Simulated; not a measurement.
## Two runs on TiS

The cell is the one relaxed in the Materials Project (mp-1018028), not relaxed further here; entries there can be hypothetical. The listed cell was then made from it by scaling, straining or moving an atom.

First run: DFT, PBEsol, all-electron LAPW, scalar-relativistic.

Command: `dft run input.yaml --threads 1 --pin off --max-ram 2048MiB --backend cpu --events-out ev --progress --plain --runs-dir out` The run took 21 s on 1 thread of Intel(R) Xeon(R) Platinum 8488C (Sapphire Rapids) (shared host), peak memory 0.51 GiB.

```yaml
crystal:
  lattice:
    - [3.2010424719, 0.0, 0.0]
    - [-1.600521236, 2.7721840993, 0.0]
    - [0.0, 0.0, 3.1519480118]
  atoms:
    - { symbol: Ti, position: [0.6666666667, 0.3333333333, 0.0] }
    - { symbol: S, position: [0.0, 0.0, 0.5] }
kpoints:
  mp_grid: { grid: [13, 13, 11] }
scf:
  occupations: { method: fermi_dirac, width: 0.05 }
hamiltonian:
  xc: pbesol
  pseudopotentials: { kind: all_electron, lapw: { basis_error: 0.00025 } }
output:
  forces: true
  stress: true
  eigenvalues: true
```

Result: converged; pressure 3.95 GPa; no gap on the k mesh; 7 SCF iterations.

The input is then changed:

```diff
@@ -14,7 +14,10 @@
   xc: pbesol
   pseudopotentials: { kind: all_electron, lapw: { basis_error: 0.00025 } }
+  dispersion: d3bjatm
 output:
   forces: true
   stress: true
   eigenvalues: true
+magnetization:
+  spin_polarized: true
```

(1) Predict the outcome of the changed run.

## Answers

(1) It converged; pressure -1.06 GPa; moment 0.00 μB; 10 SCF iterations.
